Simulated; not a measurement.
## ZrPt3: do energies and stresses tell the same story?

The calculation used DFT PBEsol, scalar-relativistic, plane waves, PAW.

Plane waves to 420 eV, a k mesh through Γ of 10×10×10 on the computed 4-atom cell and Gaussian smearing (0.10 eV); no spin polarisation.

Relaxed cell: Pm-3m, a = 3.997 Å, b = 3.997 Å, c = 3.997 Å, α = 90.00°, β = 90.00°, γ = 90.00°, 4 atoms in the primitive cell. Whether it is the stable form of this composition wasn't checked.

Energies at zero smearing and pressures from the stress tensor, at volumes with shape and atoms relaxed:
| V (Å³/atom) | E − E(first) (meV/atom) | P (GPa) |
| --- | --- | --- |
| 15.006 | 0.00 | 17.94 |
| 15.485 | -38.58 | 8.16 |
| 15.964 | -50.38 | -0.03 |
| 16.443 | -39.73 | -6.89 |
| 16.922 | -10.30 | -12.63 |

Problem. Check P = −dE/dV between neighbouring volumes, and get the bulk modulus from the pressures alone.

Solution. With 1 eV/Å³ = 160.2 GPa:
```json
{"middle V (Å³/atom)": "15.246", "−ΔE/ΔV (GPa)": "12.907", "mean P (GPa)": "13.048"}
{"middle V (Å³/atom)": "15.725", "−ΔE/ΔV (GPa)": "3.948", "mean P (GPa)": "4.063"}
{"middle V (Å³/atom)": "16.204", "−ΔE/ΔV (GPa)": "-3.563", "mean P (GPa)": "-3.463"}
{"middle V (Å³/atom)": "16.683", "−ΔE/ΔV (GPa)": "-9.846", "mean P (GPa)": "-9.760"}
```

The two differ by 0.14 GPa at most. The mean of two end pressures misses the average over a step by about ΔV² P″/12, up to 0.14 GPa here; with that taken off 0.01 GPa remains. Around V = 15.964 Å³/atom, the two neighbours give B = −V ΔP/ΔV = 15.964 × 15.05 / 0.958 = 250.9 GPa, against B0 = 249.7 GPa from the Birch–Murnaghan fit of the energies.

Spin–orbit coupling is left out, which can shift energies with elements as heavy as these.

Wall-clock times with 4 atoms in the input, where recorded: PBEsol single point (8 runs), 6.1 to 46 s each; PBEsol cell relaxation, 35 s. They ran on one thread of Arm Neoverse V1. Launch command: `dft run input.yaml --threads 1 --pin off --max-ram 2560MiB --backend cpu --events-out ev --progress --plain --runs-dir out`. The times give a sense of scale, and aren't a controlled comparison. The hosts were shared, so the times are rough. The program was a development build.
